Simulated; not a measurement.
Density of states of ScIn (P4/mmm, a = 3.192 Å, b = 3.192 Å, c = 4.370 Å, α = 90.00°, β = 90.00°, γ = 90.00°), in states per eV and primitive cell, averaged over bins of 0.3 eV. Theory: DFT r2SCAN, scalar-relativistic, plane waves, PAW.

Plane waves to 500 eV, a k mesh through Γ of 14×14×10 on the computed 2-atom cell and Gaussian smearing (0.10 eV); collinear spin from starting moments 0.41 0 μB.

The cell is relaxed at this level. The states (both spins) are summed by tetrahedra on a 21×21×15 mesh at the self-consistent density. Energies are bin centres; the table starts no lower than −8 eV and ends at 6 eV, or lower where the solved bands end.

It is a metal at this level.

| E − E_F (eV) | total | Sc 3d up | Sc 3d down | In 5p down | In 5p up | In 5s up | In 5s down |
| --- | --- | --- | --- | --- | --- | --- | --- |
| -7.90 | 0.39 | 0.00 | 0.01 | 0.04 | 0.04 | 0.10 | 0.11 |
| -7.60 | 0.42 | 0.01 | 0.01 | 0.05 | 0.05 | 0.11 | 0.11 |
| -7.30 | 0.42 | 0.01 | 0.01 | 0.06 | 0.06 | 0.10 | 0.11 |
| -7.00 | 0.42 | 0.01 | 0.01 | 0.06 | 0.06 | 0.10 | 0.10 |
| -6.70 | 0.43 | 0.02 | 0.02 | 0.07 | 0.07 | 0.10 | 0.10 |
| -6.40 | 0.44 | 0.02 | 0.02 | 0.07 | 0.07 | 0.10 | 0.11 |
| -6.10 | 0.46 | 0.03 | 0.03 | 0.07 | 0.07 | 0.11 | 0.11 |
| -5.80 | 0.49 | 0.03 | 0.03 | 0.07 | 0.07 | 0.12 | 0.13 |
| -5.50 | 0.62 | 0.05 | 0.05 | 0.07 | 0.07 | 0.17 | 0.18 |
| -5.20 | 0.49 | 0.05 | 0.04 | 0.06 | 0.06 | 0.13 | 0.12 |
| -4.90 | 0.37 | 0.04 | 0.03 | 0.05 | 0.06 | 0.08 | 0.08 |
| -4.60 | 0.34 | 0.03 | 0.03 | 0.05 | 0.07 | 0.06 | 0.06 |
| -4.30 | 0.33 | 0.03 | 0.03 | 0.06 | 0.07 | 0.05 | 0.05 |
| -4.00 | 0.39 | 0.04 | 0.03 | 0.08 | 0.10 | 0.04 | 0.04 |
| -3.70 | 0.45 | 0.05 | 0.04 | 0.10 | 0.12 | 0.04 | 0.04 |
| -3.40 | 0.51 | 0.05 | 0.04 | 0.13 | 0.14 | 0.04 | 0.03 |
| -3.10 | 0.58 | 0.06 | 0.04 | 0.17 | 0.17 | 0.03 | 0.03 |
| -2.80 | 0.73 | 0.08 | 0.05 | 0.22 | 0.23 | 0.03 | 0.02 |
| -2.50 | 0.88 | 0.11 | 0.08 | 0.27 | 0.26 | 0.03 | 0.02 |
| -2.20 | 0.97 | 0.15 | 0.12 | 0.29 | 0.27 | 0.03 | 0.03 |
| -1.90 | 1.52 | 0.28 | 0.26 | 0.40 | 0.44 | 0.03 | 0.02 |
| -1.60 | 1.47 | 0.28 | 0.25 | 0.44 | 0.38 | 0.02 | 0.02 |
| -1.30 | 1.35 | 0.31 | 0.26 | 0.36 | 0.31 | 0.02 | 0.02 |
| -1.00 | 1.37 | 0.38 | 0.32 | 0.31 | 0.27 | 0.02 | 0.02 |
| -0.70 | 1.33 | 0.54 | 0.26 | 0.25 | 0.20 | 0.01 | 0.01 |
| -0.40 | 1.25 | 0.70 | 0.18 | 0.15 | 0.15 | 0.01 | 0.01 |
| -0.10 | 1.11 | 0.67 | 0.17 | 0.10 | 0.09 | 0.01 | 0.01 |
| 0.20 | 0.99 | 0.58 | 0.16 | 0.08 | 0.08 | 0.01 | 0.01 |
| 0.50 | 1.09 | 0.52 | 0.29 | 0.09 | 0.08 | 0.02 | 0.02 |
| 0.80 | 1.70 | 0.38 | 0.96 | 0.12 | 0.07 | 0.02 | 0.02 |
| 1.10 | 1.78 | 0.44 | 0.97 | 0.10 | 0.06 | 0.03 | 0.03 |
| 1.40 | 1.65 | 0.69 | 0.62 | 0.07 | 0.08 | 0.02 | 0.03 |
| 1.70 | 2.06 | 0.95 | 0.74 | 0.07 | 0.11 | 0.03 | 0.03 |
| 2.00 | 3.02 | 1.37 | 1.20 | 0.11 | 0.12 | 0.03 | 0.02 |
| 2.30 | 3.97 | 1.75 | 1.69 | 0.13 | 0.13 | 0.04 | 0.03 |
| 2.60 | 3.43 | 1.18 | 1.78 | 0.12 | 0.11 | 0.04 | 0.04 |
| 2.90 | 2.18 | 0.66 | 1.12 | 0.10 | 0.10 | 0.06 | 0.03 |
| 3.20 | 1.84 | 0.71 | 0.61 | 0.10 | 0.15 | 0.10 | 0.05 |
| 3.50 | 1.88 | 0.74 | 0.53 | 0.10 | 0.17 | 0.13 | 0.07 |

The columns after the total are the main Löwdin projections on the occupied valence shells of the potentials; 2 others are left out. The rest of the total lies in those, in shells that are empty in the free atom, which aren't projected, and between the atoms.

The state reached may not be the lowest one.

Only this magnetic start was tried.

Whether ScIn exists in this form wasn't checked.

Of two timed runs behind this, the shorter took 77 s of wall time and the longer 89 s, on one thread (processor not recorded). Launch command of the longer: `dft run input.yaml --threads 1 --pin off --max-ram 2560MiB --backend cpu --events-out ev --progress --plain --runs-dir out`. The program was a development build.
